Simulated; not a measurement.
# NiHg: relaxation of cell and atoms

All numbers below come from DFT, r2SCAN, PAW with the program's default frozen-core files, scalar-relativistic.

Command: `dft run input.yaml --threads 1 --pin off --max-ram 3072MiB --backend cpu --events-out ev --progress --plain --runs-dir out` The run took 4.8 min on 1 thread of Arm Neoverse V1, with other jobs on the host, peak memory 0.58 GiB.

```yaml
crystal:
  lattice:
    - [3.0232581541, 0.0, 0.0]
    - [0.0, 3.0232581541, 0.0]
    - [0.0, 0.0, 3.181320528]
  atoms:
    - { symbol: Ni, position: [0.5, 0.5, 0.5], spin: 1.5 }
    - { symbol: Hg, position: [0.0, 0.0, 0.0] }
magnetization:
  spin_polarized: true
kpoints:
  mp_grid: { grid: [11, 11, 11] }
scf:
  occupations: { method: fermi_dirac, width: 0.05 }
hamiltonian:
  xc: r2scan
  pseudopotentials: { kind: paw }
output:
  forces: true
  stress: true
  efg: { contact_densities: true }
relax:
  f_tol: 0.005
  max_steps: 80
  cell: {}
```

No spin–orbit coupling, which matters for the heavy atoms here.

The run is spin-polarised from parallel moments and ends with 0.00 μB in the cell; other orders may lie lower.

The geometry is COD entry 7221237, unchecked; take it as a test cell. The listed cell was then made from it by scaling, straining or moving an atom.

The cutoff is 500 eV; energies and pressures of the walk include the program's estimate of the Pulay term. The PAW files were made with PBE; their cores are remade for this functional.

Each frame lists the cell vectors (Å), then Cartesian positions (Å); symmetry keeps all forces zero. Free energies count from the first step, -19672.6392 eV.

The walk took 9 evaluations in all; steps that aren't listed are left out.

Step 1: E = 0.0 meV, P = 5.38 GPa

```
cell 3.0233 0.0000 0.0000 0.0000 3.0233 0.0000 0.0000 0.0000 3.1813
Ni    1.5116    1.5116    1.5907
Hg    0.0000    0.0000    0.0000
```

Step 2:

```
cell 3.0754 0.0000 0.0000 0.0000 3.0754 0.0000 0.0000 0.0000 3.2171
Ni    1.5377    1.5377    1.6086
Hg    0.0000    0.0000    0.0000
```

Step 3: E = -15.8 meV, P = -0.13 GPa

```
cell 3.0672 0.0000 0.0000 0.0000 3.0672 0.0000 0.0000 0.0000 3.2028
Ni    1.5336    1.5336    1.6014
Hg    0.0000    0.0000    0.0000
```

Step 4: E = -15.9 meV, P = 0.03 GPa

```
cell 3.0689 0.0000 0.0000 0.0000 3.0689 0.0000 0.0000 0.0000 3.1953
Ni    1.5345    1.5345    1.5976
Hg    0.0000    0.0000    0.0000
```

Step 5: E = -16.2 meV, P = 0.22 GPa

```
cell 3.0784 0.0000 0.0000 0.0000 3.0784 0.0000 0.0000 0.0000 3.1708
Ni    1.5392    1.5392    1.5854
Hg    0.0000    0.0000    0.0000
```

Step 6: E = -16.4 meV, P = 0.23 GPa

```
cell 3.0921 0.0000 0.0000 0.0000 3.0921 0.0000 0.0000 0.0000 3.1423
Ni    1.5460    1.5460    1.5712
Hg    0.0000    0.0000    0.0000
```

Step 7: E = -16.4 meV, P = 0.12 GPa

```
cell 3.1118 0.0000 0.0000 0.0000 3.1118 0.0000 0.0000 0.0000 3.1048
Ni    1.5559    1.5559    1.5524
Hg    0.0000    0.0000    0.0000
```

**Question.** Give the energy, pressure of step 2.

**Answer.** E = -14.0 meV, P = -1.47 GPa
```
Ni    1.5377    1.5377    1.6086
Hg    0.0000    0.0000    0.0000
```

**Question.** How does the relaxation end?

**Answer.** It converges, with a = 3.107 Å, b = 3.107 Å, c = 3.118 Å, α = 90.00°, β = 90.00°, γ = 90.00° for the cell as listed; within 0.05 Å it has space group Pm-3m; smaller departures are within what the tolerances leave open. The last solve (on a basis chosen afresh for the final cell, so its energy is not quite comparable) gives E = -17.7 meV, P = 0.03 GPa:
```
cell 3.1069 0.0000 0.0000 0.0000 3.1069 0.0000 0.0000 0.0000 3.1175
Ni    1.5534    1.5534    1.5588
Hg    0.0000    0.0000    0.0000
```
